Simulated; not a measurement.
## Zn3Sn4P8: nudged elastic band, vacancy jump

All numbers below come from an electronic-structure code, DFT PBEsol, scalar-relativistic, plane waves, PAW. Settings: plane waves to 420 eV, k-mesh 4×4×4 (Γ-centred), Gaussian smearing 0.05 eV. No spin polarisation.

5 inner image(s), climbing default, force tolerance 0.05 eV/Å, at most 60 iterations, fixed cell.

It took 30 min on 4 threads of AMD EPYC 7R43 64-Core Processor (Zen 3) (shared host), peak memory 4.7 GiB.

Command:
```bash
dft run input.yaml --threads 4 --pin off --max-ram 9216MiB --backend cpu --events-out ev --progress --plain --runs-dir out
```

Input:
```yaml
crystal:
  lattice:
    - [3.987851933, -3.987851933, 5.5996046385]
    - [-3.987851933, -3.987851933, -5.5996046385]
    - [3.987851933, 3.987851933, -5.5996046385]
  atoms:
    - { symbol: Zn, position: [0.5, 0.5005056522, 0.0005056522] }
    - { symbol: Zn, position: [0.5, -0.0005056522, 0.4994943478] }
    - { symbol: Zn, position: [0.0, 0.0, 0.0] }
    - { symbol: Sn, position: [0.5, -0.0050987997, 0.0050987997] }
    - { symbol: Sn, position: [-0.0101975994, -0.0050987997, 0.4949012003] }
    - { symbol: Sn, position: [0.0101975994, 0.5050987997, 0.0050987997] }
    - { symbol: Sn, position: [0.5, 0.5050987997, 0.4949012003] }
    - { symbol: P, position: [0.7616418009, 0.1567334063, 0.3950916054] }
    - { symbol: P, position: [0.2496706372, 0.1354791695, 0.8858085324] }
    - { symbol: P, position: [0.2383581991, 0.6334498045, 0.3950916054] }
    - { symbol: P, position: [0.7503293628, 0.6361378952, 0.8858085324] }
    - { symbol: P, position: [0.2383581991, 0.6049083946, 0.8432665937] }
    - { symbol: P, position: [0.7616418009, 0.6049083946, 0.3665501955] }
    - { symbol: P, position: [0.7503293628, 0.1141914676, 0.8645208305] }
    - { symbol: P, position: [0.2496706372, 0.1141914676, 0.3638621048] }
basis:
  ecutwfc: 420
kpoints:
  mp_grid: { grid: [4, 4, 4] }
hamiltonian:
  xc: pbesol
scf:
  occupations: { method: gaussian, width: 0.05 }
output:
  forces: true
neb:
  images: 5
  f_tol: 0.05
  max_iterations: 60
  order_check: false
  final_atoms:
    - { symbol: Zn, position: [0.0, 0.5005056474, -0.4994943526] }
    - { symbol: Zn, position: [0.5, 0.0, 0.5] }
    - { symbol: Zn, position: [0.0, -0.0005056474, -0.0005056474] }
    - { symbol: Sn, position: [0.48980233, -0.005098835, -0.005098835] }
    - { symbol: Sn, position: [0.0, -0.005098835, 0.505098835] }
    - { symbol: Sn, position: [0.0, 0.505098835, -0.005098835] }
    - { symbol: Sn, position: [0.51019767, 0.505098835, 0.505098835] }
    - { symbol: P, position: [0.7496706999, 0.1354792207, 0.3858085209] }
    - { symbol: P, position: [0.2616417145, 0.1567333358, 0.8950916214] }
    - { symbol: P, position: [0.2503293001, 0.636137821, 0.3858085209] }
    - { symbol: P, position: [0.7383582855, 0.6334499069, 0.8950916214] }
    - { symbol: P, position: [0.2616417145, 0.6049083786, 0.8665500931] }
    - { symbol: P, position: [0.7383582855, 0.6049083786, 0.3432666642] }
    - { symbol: P, position: [0.7496706999, 0.1141914791, 0.863862179] }
    - { symbol: P, position: [0.2503293001, 0.1141914791, 0.3645207793] }
```

Output (its end):
```
...
SCF iter   3: F=—  HF=-39561.798313 eV  |F-HF|=—  |Δ(HF+E_count)|=   1.07e-2  Δρ=8.65e-4  dr2=3.21e-3  ethr=4.94e-5  ⟨swp⟩=2.8  Hψ=4214  notcnv=0
SCF iter   4: F=—  HF=-39561.798594 eV  |F-HF|=—  |Δ(HF+E_count)|=   2.80e-4  Δρ=7.77e-4  dr2=1.52e-3  ethr=2.43e-6  ⟨swp⟩=2.0  Hψ=4488  notcnv=0  defer=1
SCF iter   5: F=—  HF=-39561.797827 eV  |F-HF|=—  |Δ(HF+E_count)|=   7.67e-4  Δρ=1.44e-4  dr2=1.53e-4  ethr=1.15e-6  ⟨swp⟩=2.0  Hψ=4728  notcnv=0  defer=4
SCF iter   6: F=—  HF=-39561.797830 eV  |F-HF|=—  |Δ(HF+E_count)|=   2.68e-6  Δρ=4.77e-5  dr2=2.30e-5  ethr=1.16e-7  ⟨swp⟩=2.9  Hψ=4818  notcnv=0  defer=4
SCF iter   7: F=—  HF=-39561.797788 eV  |F-HF|=—  |Δ(HF+E_count)|=   4.18e-5  Δρ=1.96e-5  dr2=2.97e-6  ethr=1.74e-8  ⟨swp⟩=2.1  Hψ=3651  notcnv=0  defer=4
SCF iter   8: F=—  HF=-39561.797788 eV  |F-HF|=—  |Δ(HF+E_count)|=   4.46e-7  Δρ=2.35e-5  dr2=1.56e-6  ethr=2.25e-9  ⟨swp⟩=2.0  Hψ=4047  notcnv=0  defer=4
SCF iter   9: F=—  HF=-39561.797788 eV  |F-HF|=—  |Δ(HF+E_count)|=   7.51e-7  Δρ=6.28e-6  dr2=1.99e-7  ethr=1.18e-9  ⟨swp⟩=2.0  Hψ=3996  notcnv=0  defer=4
SCF iter  10: F=-39561.797788 eV  HF=-39561.797788 eV  |F-HF|=5.45e-9  |Δ(HF+E_count)|=  8.15e-10  Δρ=1.88e-6  dr2=3.06e-8  ethr=7.58e-11  ⟨swp⟩=5.0  Hψ=10427  notcnv=0
SCF 42 converged in 10 iterations: F = -39561.797788 eV  dr2 = 3.06e-8
NEB iter   8: max|band force component| = 1.022e0 eV/Å  barrier→ = 1.4160 eV  barrier← = 1.4160 eV  Δτ_max = 0.1009 Å  (47 SCF iters)
```

The calculation hadn't finished when its time ran out.

Last band, not converged:

| image | s (Å) | ΔE (eV) |
| --- | --- | --- |
| 0 | 0.000 | 0.000 |
| 1 | 1.189 | 0.130 |
| 2 | 2.445 | 0.055 |
| 3 | 3.637 | 1.416 |
| 4 | 4.828 | 0.055 |
| 5 | 6.084 | 0.130 |
| 6 | 7.274 | 0.000 |

Highest image over the start 1.416 eV, over the end 1.416 eV. The order of the saddle wasn't checked, and a path that keeps a symmetry can read too high.

By iteration:

```tsv
iteration	largest band force component (eV/Å)	highest image (eV)
1	104.798	32.560
2	33.593	9.077
3	17.131	4.850
4	7.838	2.692
5	3.662	1.854
6	1.329	1.563
7	0.512	1.439
8	1.022	1.416
```

Images of the last band (Å, true forces in eV/Å):

```xyz
15
Lattice="3.988 -3.988 5.600 -3.988 -3.988 -5.600 3.988 3.988 -5.600" Properties=species:S:1:pos:R:3:forces:R:3 pbc="T T T" image=0 dE_eV=0.0000
Zn    0.000   -3.988   -0.006    0.000    0.000   -0.017
Zn    3.988    0.000    0.006    0.000    0.000    0.017
Zn    0.000    0.000    0.000    0.000    0.000    0.000
Sn    2.035   -1.953    2.800    0.004    0.004    0.000
Sn    1.953    2.035   -2.800   -0.004    0.004    0.000
Sn   -1.953   -2.035   -2.800    0.004   -0.004    0.000
Sn    1.953   -2.035   -2.800   -0.004   -0.004    0.000
P     3.988   -2.087    1.175    0.000   -0.019    0.006
P     3.988    1.997   -4.321    0.000   -0.006   -0.007
P     0.000   -1.901   -4.425    0.000    0.019    0.006
P     3.988   -1.997   -4.321    0.000    0.006   -0.007
P     1.901    0.000   -6.774   -0.019    0.000   -0.006
P     2.087   -3.988   -1.175    0.019    0.000   -0.006
P     5.984    0.000   -1.279   -0.006    0.000    0.007
P     1.991    0.000   -1.279    0.006    0.000    0.007
15
Lattice="3.988 -3.988 5.600 -3.988 -3.988 -5.600 3.988 3.988 -5.600" Properties=species:S:1:pos:R:3:forces:R:3 pbc="T T T" image=1 dE_eV=0.1305
Zn   -0.731   -3.988    0.220   -0.163    0.000   -0.046
Zn    4.079    0.000    0.077   -0.083    0.000    0.152
Zn    0.041    0.000   -0.157   -0.041    0.000   -0.119
Sn    1.950   -1.977    2.714   -0.002   -0.134   -0.025
Sn    2.039    2.100   -2.719   -0.080   -0.198   -0.141
Sn   -2.038   -2.011   -2.886   -0.002    0.134   -0.025
Sn    2.039   -2.100   -2.719   -0.080    0.198   -0.141
P     4.047   -2.064    1.303   -0.055    0.252   -0.078
P     3.927    2.011   -4.445   -0.096    0.021   -0.118
P     0.059   -1.924   -4.297   -0.055   -0.252   -0.078
P     3.927   -2.011   -4.445   -0.096   -0.021   -0.118
P     1.269    0.000   -6.947   -0.192    0.000    0.291
P     2.538   -3.988   -1.051    1.058    0.000    0.006
P     5.966    0.000   -1.356    0.012    0.000    0.221
P     2.128    0.000   -1.288   -0.127    0.000    0.217
15
Lattice="3.988 -3.988 5.600 -3.988 -3.988 -5.600 3.988 3.988 -5.600" Properties=species:S:1:pos:R:3:forces:R:3 pbc="T T T" image=2 dE_eV=0.0551
Zn   -1.638   -3.988    0.548   -0.020    0.000   -0.661
Zn    4.133    0.000    0.052   -0.009    0.000    0.111
Zn   -0.080    0.000   -0.016   -0.084    0.000   -0.039
Sn    1.958   -2.117    2.480   -0.193    0.047    0.099
Sn    2.052    2.086   -2.566    0.064   -0.057   -0.080
Sn   -2.030   -1.871   -3.119   -0.193   -0.047    0.099
Sn    2.052   -2.086   -2.566    0.064    0.057   -0.080
P     4.219   -2.076    1.260   -0.212    0.170    0.048
P     3.742    1.868   -4.467    0.168    0.266   -0.012
P     0.231   -1.912   -4.339   -0.212   -0.170    0.048
P     3.742   -1.868   -4.467    0.168   -0.266   -0.012
P     1.299    0.000   -7.279   -0.897    0.000    0.625
P     2.856   -3.988   -1.007    1.455    0.000   -0.290
P     5.989    0.000   -1.429   -0.068    0.000    0.118
P     2.046    0.000   -1.083   -0.032    0.000    0.028
15
Lattice="3.988 -3.988 5.600 -3.988 -3.988 -5.600 3.988 3.988 -5.600" Properties=species:S:1:pos:R:3:forces:R:3 pbc="T T T" image=3 dE_eV=1.4160
Zn   -1.994   -3.988    0.533    0.000    0.000    0.005
Zn    4.107    0.000    0.008    0.048    0.000    0.003
Zn   -0.119    0.000    0.008   -0.048    0.000    0.003
Sn    1.994   -2.120    2.450    0.000    0.006    0.017
Sn    1.994    2.125   -2.519    0.000   -0.026   -0.009
Sn   -1.994   -1.868   -3.150    0.000   -0.006    0.017
Sn    1.994   -2.125   -2.519    0.000    0.026   -0.009
P     4.263   -2.124    1.189   -0.024    0.097   -0.029
P     3.713    1.864   -4.410    0.024    0.097   -0.029
P     0.275   -1.864   -4.410   -0.024   -0.097   -0.029
P     3.713   -1.864   -4.410    0.024   -0.097   -0.029
P     1.994    0.000   -7.395    0.000    0.000   -0.110
P     1.994   -3.988   -0.835    0.000    0.000    0.054
P     5.982    0.000   -1.456    0.000    0.000    0.106
P     1.994    0.000   -1.083    0.000    0.000    0.039
15
Lattice="3.988 -3.988 5.600 -3.988 -3.988 -5.600 3.988 3.988 -5.600" Properties=species:S:1:pos:R:3:forces:R:3 pbc="T T T" image=4 dE_eV=0.0550
Zn   -2.350   -3.988    0.548    0.020    0.000   -0.661
Zn    4.067    0.000   -0.016    0.084    0.000   -0.039
Zn   -0.146    0.000    0.052    0.009    0.000    0.111
Sn    2.030   -2.117    2.480    0.193    0.047    0.099
Sn    1.936    2.086   -2.566   -0.064   -0.057   -0.080
Sn   -1.958   -1.871   -3.119    0.193   -0.047    0.099
Sn    1.936   -2.086   -2.566   -0.064    0.057   -0.080
P     4.233   -2.120    1.132   -0.168    0.266   -0.012
P     3.756    1.912   -4.339    0.212    0.170    0.048
P     0.245   -1.868   -4.467   -0.168   -0.266   -0.012
P     3.756   -1.912   -4.339    0.212   -0.170    0.048
P     2.689    0.000   -7.279    0.896    0.000    0.625
P     1.132   -3.988   -1.007   -1.455    0.000   -0.290
P     5.975    0.000   -1.429    0.068    0.000    0.118
P     1.942    0.000   -1.083    0.032    0.000    0.028
15
Lattice="3.988 -3.988 5.600 -3.988 -3.988 -5.600 3.988 3.988 -5.600" Properties=species:S:1:pos:R:3:forces:R:3 pbc="T T T" image=5 dE_eV=0.1305
Zn   -3.257   -3.988    0.220    0.163    0.000   -0.046
Zn    3.947    0.000   -0.157    0.041    0.000   -0.119
Zn   -0.091    0.000    0.077    0.083    0.000    0.152
Sn    2.038   -1.977    2.714    0.002   -0.134   -0.025
Sn    1.949    2.100   -2.719    0.080   -0.198   -0.141
Sn   -1.950   -2.011   -2.886    0.002    0.134   -0.025
Sn    1.949   -2.100   -2.719    0.080    0.198   -0.141
P     4.049   -1.977    1.155    0.096    0.021   -0.118
P     3.929    1.924   -4.297    0.055    0.252   -0.078
P     0.061   -2.011   -4.445    0.096   -0.021   -0.118
P     3.929   -1.924   -4.297    0.055   -0.252   -0.078
P     2.719    0.000   -6.947    0.192    0.000    0.291
P     1.450   -3.988   -1.051   -1.058    0.000    0.006
P     5.997    0.000   -1.356   -0.012    0.000    0.221
P     1.860    0.000   -1.288    0.127    0.000    0.217
15
Lattice="3.988 -3.988 5.600 -3.988 -3.988 -5.600 3.988 3.988 -5.600" Properties=species:S:1:pos:R:3:forces:R:3 pbc="T T T" image=6 dE_eV=0.0000
Zn   -3.988   -3.988   -0.006    0.000    0.000   -0.017
Zn    3.988    0.000    0.000    0.000    0.000    0.000
Zn    0.000    0.000    0.006    0.000    0.000    0.017
Sn    1.953   -1.953    2.800   -0.004    0.004    0.000
Sn    2.035    2.035   -2.800    0.004    0.004    0.000
Sn   -2.035   -2.035   -2.800   -0.004   -0.004    0.000
Sn    2.035   -2.035   -2.800    0.004   -0.004    0.000
P     3.988   -1.991    1.279    0.000   -0.006   -0.007
P     3.988    1.901   -4.425    0.000   -0.019    0.006
P     0.000   -1.997   -4.321    0.000    0.006   -0.007
P     3.988   -1.901   -4.425    0.000    0.019    0.006
P     2.087    0.000   -6.774    0.019    0.000   -0.006
P     1.901   -3.988   -1.175   -0.019    0.000   -0.006
P     5.979    0.000   -1.279    0.006    0.000    0.007
P     1.997    0.000   -1.279   -0.006    0.000    0.007
```